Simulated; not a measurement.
Theory: DFT PBE, scalar-relativistic, plane waves, PAW. Settings: cutoff 420 eV, Γ-centred meshes spaced at most about 0.3 Å⁻¹, and about 0.25 Å⁻¹ or finer for metals (2π included), Gaussian smearing. No spin polarisation.

Each guess is relaxed in cell and atoms at zero pressure, on a coarse mesh first where it starts far from rest and then on a converged one. The steps can't lower the symmetry of the start, but it can rise. Energies are static (0 K, no zero-point motion).

This guess for MoP isn't its lowest structure:

```yaml
crystal:
  lattice:
    - [1.59330, -2.36265, 0.00000]
    - [1.59330, 2.36265, 0.00000]
    - [0.00000, 0.00000, 4.55044]
  atoms:
    - { symbol: Mo, position: [0.50000, 0.50000, 0.50000] }
    - { symbol: P, position: [0.00000, 0.00000, 0.00000] }
```

Problem. What does it relax into?

Solution. Cmmm at 17.1 Å³/atom → Cmmm at 14.6 Å³/atom. Conventional cell: a = 3.152 Å, b = 4.961 Å, c = 3.731 Å. Mo has 4 P at 2.44 Å; around P lie 4 Mo at 2.44 Å.

Space group Cmmm (No. 65). a = 3.152 Å, b = 4.961 Å, c = 3.731 Å, α = 90.00°, β = 90.00°, γ = 90.00°
```
atom  site  symmetry       x       y       z
  Mo    2c       mmm  0.5000  0.0000  0.5000
   P    2a       mmm  0.0000  0.0000  0.0000
```

Problem. How far does this end lie above the lowest form of MoP relaxed in the same way, and what is that form?

Solution. It lies 0.74 eV/atom above the lowest of the 7 forms computed, a structure that the Crystallography Open Database (COD) lists, of the tungsten carbide type. Space group P-6m2 (No. 187), hexagonal, a = 3.240 Å, c = 3.196 Å. Around Mo lie 6 P at 2.46 Å; around P lie 6 Mo at 2.46 Å. That form has 14.5 Å³/atom and no gap on its mesh, nor has the guess's end. Counting P atoms around Mo (those within 1.25 times the shortest such distance or 1.15 times the sum of covalent radii), the guess's end has Mo 4 and the lowest form has Mo 6.

Some candidate types were left out of the draw beforehand, so a known form may be missing.
